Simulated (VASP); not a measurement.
CaF2:

```
Ca F
1.0
     3.74957    0.00000    0.00000
     0.00000    3.74957    0.00000
     0.00000    0.00000    3.02289
Ca F
1 2
Direct
  0.00000 0.00000 0.50000
  0.50000 0.00000 0.00000
  0.00000 0.50000 0.00000
```

The cell comes from a database or a generator and needn't be the stable form of this composition.

| Item | Value |
| --- | --- |
| Program | VASP 6.6.1 |
| Task | single point |
| Functional | PBE |
| Potentials or basis | VASP PAW PBE potentials, release 64 (Ca_sv, F) |
| Cutoff | 520 eV |
| k mesh | 7 × 7 × 9 |
| Occupations | fermi-dirac, width 0.05 eV |
| Spin | no spin polarisation |

On this cell: pressure 0.0 GPa; largest force under 0.003 eV/Å; band gap on the k mesh 5.20 eV, indirect (least direct gap 5.74 eV).

The same run follows on a disturbed copy (atoms moved at random, drawn with an rms of 0.05 Å):

```
Ca F
1.0
     3.74957    0.00000    0.00000
     0.00000    3.74957    0.00000
     0.00000    0.00000    3.02289
Ca F
1 2
Cartesian
  -0.0087 0.0254 1.5483
  1.8654 -0.0399 0.0300
  0.0448 1.8963 0.0009
```

**Question.** What changes?

**Answer.** The energy moves by +4.6 meV/atom; pressure 0.0 GPa; largest force 0.297 eV/Å; band gap on the k mesh 5.20 eV, indirect (least direct gap 5.73 eV).

Forces in eV/Å, atoms in the order of the input:
```
Ca   0.038 -0.055 -0.064
F    0.172  0.240  0.035
F   -0.210 -0.185  0.029
```

Stress tensor (GPa, compression positive):
```
0.00 0.12 0.03
0.12 0.04 0.03
0.03 0.03 0.04
```

Caveats: an odd mesh through Γ misses points on the zone boundary, where band edges often lie.

Of two timed runs behind this (PBE single point; inputs of 3 atoms), the shorter needed 30 s of wall time and the longer 92 s, on one MPI rank of Intel Xeon Platinum 8488C (Sapphire Rapids). Launch command: `mpirun -np 1 vasp_std > vasp.out`. The hosts were shared with other jobs.
